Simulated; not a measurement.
Relax this structure to zero stress and force, keeping its symmetry:

```cif
data_structure
_symmetry_space_group_name_H-M 'P 1'
_symmetry_Int_Tables_number 1
_cell_length_a 6.5491
_cell_length_b 6.5491
_cell_length_c 6.5491
_cell_angle_alpha 137.651
_cell_angle_beta 137.651
_cell_angle_gamma 61.438
_cell_volume 126.02
loop_
_atom_site_label
_atom_site_type_symbol
_atom_site_fract_x
_atom_site_fract_y
_atom_site_fract_z
_atom_site_occupancy
Hg1 Hg 0.11439 0.11439 0.00000 1
Hg2 Hg 0.88561 0.88561 0.00000 1
Br1 Br 0.34217 0.34217 0.00000 1
Br2 Br 0.65783 0.65783 0.00000 1
```

The calculation used DFT r2SCAN, scalar-relativistic, plane waves, PAW.

Plane waves to 500 eV, a k mesh through Γ of 8×8×8 on the computed 4-atom cell and Gaussian smearing (0.02 eV); no spin polarisation.

**Question.** What does it relax to?

**Answer.** The volume rises by 0.12 Å³/atom to 31.63 Å³/atom, and the energy falls by 0.1 meV/atom. Final structure:
```
CELL_PARAMETERS angstrom
-2.36898 2.36898 5.63524
2.36898 -2.36898 5.63524
2.36898 2.36898 -5.63524
ATOMIC_POSITIONS crystal
Hg 0.11460 0.11460 0.00000
Hg 0.88540 0.88540 0.00000
Br 0.34263 0.34263 0.00000
Br 0.65737 0.65737 0.00000
```

Spin–orbit coupling is left out, which can shift energies with elements as heavy as these.

Cost: 1 run of about 0.95 core-minutes, on Intel Xeon 6975P-C (Granite Rapids) (shared hosts).